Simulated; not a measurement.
**Defect calculation, host HfS3**

Method: DFT PBEsol, scalar-relativistic, plane waves, PAW. Settings: 420 eV cutoff, 2×2×2 k-mesh, shifted by half a step, Gaussian smearing of 0.01 eV, collinear spin in charge 0 alone.

Host crystal, relaxed:

```
Hf S
1.0
     5.03894    0.00000    0.01776
     0.00000    3.56800    0.00000
    -1.15211    0.00000    9.00592
Hf S
2 6
Cartesian
  0.6785 2.6760 5.8826
  3.2083 0.8920 3.1411
  4.2594 2.6760 1.6058
  -0.3726 0.8920 7.4179
  0.6854 0.8920 4.0269
  3.2014 2.6760 4.9968
  1.7189 0.8920 7.4280
  2.1679 2.6760 1.5957
```

Supercell of 32 atoms, rows in host cell vectors: 1 -2 0; 1 2 0; 0 0 1. Atoms relax at the host's cell from a start displaced at random by 0.06 Å near the defect, so other minima may exist. The cell is small, so energies carry finite-size errors of tenths of an eV. The host's Kohn–Sham gap is 0.89 eV. Atoms are taken from and returned to the elements' standard states. Charged cells are corrected for image charges with the computed static dielectric tensor (mean 10.9) and aligned with the host's potential at far atoms (alignment terms reach 0.24 eV). No band-filling term is added, and the Fermi level counts from the host's valence band top.

Spin-orbit coupling is left out, which matters for the bands and energies of heavy elements. Starting moments were lost in some runs.

The defect is an interstitial at (0.125, 0.750, 0.975) of the host cell.

```json
{"charge": "+1", "E_f at the valence band top (eV)": "0.35", "over the neutral state (eV)": "0.21", "moment (μB)": "0.00", "largest move (Å)": "1.79", "atoms near the site": "1 S at 1.37 Å, 1 S at 2.67 Å"}
{"charge": "0", "E_f at the valence band top (eV)": "0.13", "over the neutral state (eV)": "0.00", "moment (μB)": "0.00", "largest move (Å)": "1.79", "atoms near the site": "1 S at 1.37 Å, 1 S at 2.67 Å"}
{"charge": "-1", "E_f at the valence band top (eV)": "0.85", "over the neutral state (eV)": "0.71", "moment (μB)": "0.00", "largest move (Å)": "1.73", "atoms near the site": "1 S at 1.37 Å, 1 S at 2.68 Å, 2 S at 2.98 Å"}
```

Among the charges computed the stable one is 0 at the valence band top, changing to -1 at 0.71 eV. In charge +1, 0, -1 the cell has partly filled bands: a level of the defect may be part filled, the carrier may sit in the host's bands, or levels may cross between the k points, so transitions that involve it are doubtful. Other sites of the defect weren't tried.

**Question.** Which element is it? Judge by the nearest distance in charge 0 and covalent radii.
A. C
B. H
C. Te
D. Cs
E. S

**Answer.** B. The nearest neighbour is S at 1.37 Å, and the summed covalent radii with S are 1.81 Å for C, 3.49 Å for Cs, 1.36 Å for H, 2.10 Å for S, 2.43 Å for Te, so H fits best. Bonds can miss such sums by a tenth of an ångström or more.

Time and hardware: 7 of the runs behind this (inputs of 2 to 33 atoms) took 3.8 s to 15 min of wall time each (median 17 s), on 1 to 8 threads of Arm Neoverse V2 or Intel Xeon Platinum 8259CL (Skylake/Cascade Lake), where recorded. For example: PBEsol single point (32 atoms), 6.9 s on 4 threads; PBEsol relaxation (3 runs, 33 atoms), 2.3 to 15 min each on 4 threads. Launch command of the longest: `dft run input.yaml --threads 4 --pin off --max-ram 10240MiB --backend cpu --events-out ev --progress --plain --runs-dir out`. The times give a sense of scale, and aren't a controlled comparison. Some machines were shared, so the times are rough. The program was a development build.
